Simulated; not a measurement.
**LaP: the effect of functional**

The system is LaP.

```
La P
1.0
     0.00000    3.03245    3.03245
     3.03245    0.00000    3.03245
     3.03245    3.03245    0.00000
La P
1 1
Direct
  0.00000 0.00000 0.00000
  0.50000 0.50000 0.50000
```

The cell isn't the ideal one: volume scaled by 1.02.

Alike in all runs:

- Program: an electronic-structure code
- Task: single point
- Potentials or basis: built-in PAW
- k mesh: 8 × 8 × 8
- Occupations: fermi-dirac, width 0.05 eV
- Spin: no spin polarisation

One run gave: gap on the mesh 0.10 eV; pressure 0.3 GPa. Which functional did it use?
A. r2SCAN
B. LDA
C. PBEsol

A.

| functional | cutoff | gap on the mesh (eV) | pressure (GPa) |
| --- | --- | --- | --- |
| LDA | 420 eV (not typed: the program's choice for these potentials) | none | -4.5 |
| PBEsol | 420 eV (not typed: the program's choice for these potentials) | none | -3.0 |
| r2SCAN | 500 eV (not typed: the program's choice for these potentials) | 0.10 | 0.3 |

Caveats: the PAW data sets come from PBE, with cores solved anew for the run's functional, which leaves a small shift of forces and pressure; the magnetic or orbital state may not be the lowest (some runs); spin-orbit coupling is left out, which moves the levels of the heavy elements (some runs).

A k mesh can miss the band edges.

A gap of «none» marks a metal or a gap under the smearing width.

Wall times with 2 atoms in the input: PBEsol single point, 0.93 s on 2 threads of Arm Neoverse V1; LDA single point, 1.2 s on 2 threads of Arm Neoverse V1; r2SCAN single point, 4.7 s on one thread of Intel Xeon at 2.3 GHz. The times give a sense of scale, and aren't a controlled comparison. The hosts were shared, and the program was a development build.
